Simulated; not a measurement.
## CrN: single point with PBEsol

Crystal: CrN.

```
CELL_PARAMETERS angstrom
2.67179 0.00000 0.00000
-1.33589 2.31383 0.00000
0.00000 0.00000 2.57894
ATOMIC_POSITIONS crystal
Cr 0.66667 0.33333 0.50000
N 0.33333 0.66667 0.00000
```

The cell comes from a database or a generator and needn't be the stable form of this composition.

- Program: an electronic-structure code
- Task: single point
- Functional: PBEsol
- Potentials or basis: built-in PAW
- Cutoff: 420 eV (not typed: the program's choice for these potentials)
- k mesh: 10 × 10 × 9
- Occupations: fermi-dirac, width 0.05 eV
- Spin: collinear spin, ferromagnetic start
- Starting moments: [1.5, 0.0] μB
- Fixed moment: 1.5 μB

* Pressure: 9.8 GPa
* Net moment: 1.50 μB per cell
* Absolute moment: 1.63 μB per cell
* Site moments: Cr +1.30; N -0.06 μB

Stress tensor (GPa, compression positive):
```
13.70  0.00  0.00
 0.00 13.70  0.00
 0.00  0.00  1.87
```

It took 1.8 s on 2 threads of Intel(R) Xeon(R) Platinum 8375C CPU @ 2.90GHz (Ice Lake), on a shared host, peak memory 0.36 GiB.

Caveat: the pressure holds a Pulay correction of +0.7 GPa for the finite cutoff; the total moment is fixed, so each spin has its own Fermi level; a cell with one magnetic atom can't hold antiferromagnetic order, which such compounds often take; the PAW data sets come from PBE, with cores solved anew for the run's functional, which leaves a small shift of forces and pressure; the thresholds are loose for stress.
